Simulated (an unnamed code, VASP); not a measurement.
# One calculation of BaO, two programs

The input INCAR:

```
PREC = Accurate ; ENCUT = 520
EDIFF = 1E-7 ; ISMEAR = 0
SIGMA = 0.1 ; LREAL = False
LASPH = True ; NELM = 100
ALGO = Normal ; ISIF = 2
LWAVE = False ; LCHARG = True
GGA = PS ; LELF = True
LVHAR = True ; NBANDS = 24
```

Contents of KPOINTS:

```
Automatic mesh
0
Gamma
  6 6 4
```

File POSCAR:

```
BaO
1.0
    3.8186334614      0.0000000000      0.0000000000
   -1.9093167307      3.3070335853      0.0000000000
    0.0000000000      0.0000000000      6.6541991900
Ba O
2 2
Direct
    0.3333333300      0.6666666700      0.2500000000
    0.6666666700      0.3333333300      0.7500000000
    0.0000000000      0.0000000000      0.5000000000
    0.0000000000      0.0000000000      0.0000000000
```

Input for the unnamed code:

```yaml
crystal:
  lattice:
    - [3.8186334614, 0.0, 0.0]
    - [-1.9093167307, 3.3070335853, 0.0]
    - [0.0, 0.0, 6.65419919]
  atoms:
    - { symbol: Ba, position: [0.33333333, 0.66666667, 0.25] }
    - { symbol: Ba, position: [0.66666667, 0.33333333, 0.75] }
    - { symbol: O, position: [0.0, 0.0, 0.5] }
    - { symbol: O, position: [0.0, 0.0, 0.0] }
basis:
  ecutwfc: 420
kpoints:
  mp_grid: { grid: [6, 6, 4] }
hamiltonian:
  xc: pbesol
scf:
  occupations: { method: gaussian, width: 0.1 }
output:
  forces: true
  stress: true
  eigenvalues: true
```

The cell comes from a database or a generator and needn't be the stable form of this composition.

Alike in both runs: task single point; functional PBEsol; k mesh 6 × 6 × 4; occupations gaussian, width 0.1 eV; no spin polarisation.

|  | VASP | unnamed code |
| --- | --- | --- |
| version | VASP 6.6.1 | unnamed code |
| potentials or method | VASP PAW PBE potentials, release 64 (Ba_sv, O) | scalar-relativistic, plane waves, PAW |
| plane-wave cutoff (eV) | 520 | 420 |
| valence electrons in the cell | 32 | 32 |

|  | VASP | unnamed code | unnamed code less VASP |
| --- | --- | --- | --- |
| gap on the k mesh at the Fermi level (eV) | 2.29 | 2.43 | +0.138 |
| least direct gap on the mesh (eV) | 2.37 | 2.48 | +0.110 |
| pressure (GPa) | -2.0 | -3.8 | -1.71 |
| largest component of the traceless stress (GPa) | 0.25 | 0.19 | -0.057 |

The functional is the same, so the differences come from potentials, cutoffs and numerics.

Caveats: the PAW data sets were made with another functional, which shifts forces and pressure a little (VASP); spin-orbit coupling is left out, which moves the levels of the heavy elements. A k mesh can miss the band edges.

Cost of the runs:

|  | unnamed code | VASP |
| --- | --- | --- |
| wall time | 1.2 s | not given |
| run on | 2 threads | 1 core |
| processor | not recorded | Intel Xeon 6975P-C (Granite Rapids) |
| launch command | `dft run input.yaml --threads 2 --pin off --max-ram 5120MiB --backend cpu --events-out ev --progress --plain --runs-dir out` | `mpirun -np 1 vasp_std > vasp.out` |

Each time is that of a single run on a shared host, so it is rough. A run may also have computed things that aren't shown. The unnamed code was a development build.
